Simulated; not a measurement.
The system is SiC (Moissanite 3C).

```
Si C
1.0
     0.00000    2.17900    2.17900
     2.17900    0.00000    2.17900
     2.17900    2.17900    0.00000
Si C
1 1
Direct
  0.00000 0.00000 0.00000
  0.75000 0.75000 0.75000
```

* Program: an electronic-structure code
* Task: relaxation of cell and atoms
* Functional: revPBE
* Potentials or basis: built-in PAW
* Cutoff: 420 eV (not typed: the program's choice for these potentials)
* k mesh: 10 × 10 × 10
* Occupations: fermi-dirac, width 0.05 eV
* Spin: no spin polarisation

At the start: volume 10.35 Å³/atom.

Where does the relaxation end?

It ends after 7 steps and the volume is 10.62 Å³/atom (+2.7 %); space group F-43m (No. 216, to 0.05 Å).

The path:
```csv
step,energy change (eV),largest force (eV/Å),volume (Å³)
1,0.0000,0.0000,20.69
2,-0.0070,0.0000,20.98
3,-0.0087,0.0000,21.23
4,-0.0087,0.0000,21.23
5,-0.0096,0.0000,21.23
6,-0.0096,0.0000,21.24
7,-0.0096,0.0000,21.24
```

Final structure:
```
Si C
1.0
     0.00000    2.19814    2.19814
     2.19814    0.00000    2.19814
     2.19814    2.19814    0.00000
Si C
1 1
Direct
  0.00000 0.00000 0.00000
  0.75000 0.75000 0.75000
```

Caveat: the plane-wave basis is chosen anew once the cell has moved, so the energies of steps on either side of that aren't comparable; the PAW data sets come from PBE, with cores solved anew for the run's functional, which leaves a small shift of forces and pressure.

Time and hardware: the revPBE cell relaxation behind this (2 atoms in its input) took 5.5 s (wall time) on 2 threads of Arm Neoverse V1, with a peak memory of 0.28 GiB. Launch command: `dft run input.yaml --threads 2 --pin off --max-ram 5632MiB --backend cpu --events-out ev --progress --plain --runs-dir out`. The host was shared with other jobs. The program was a development build.
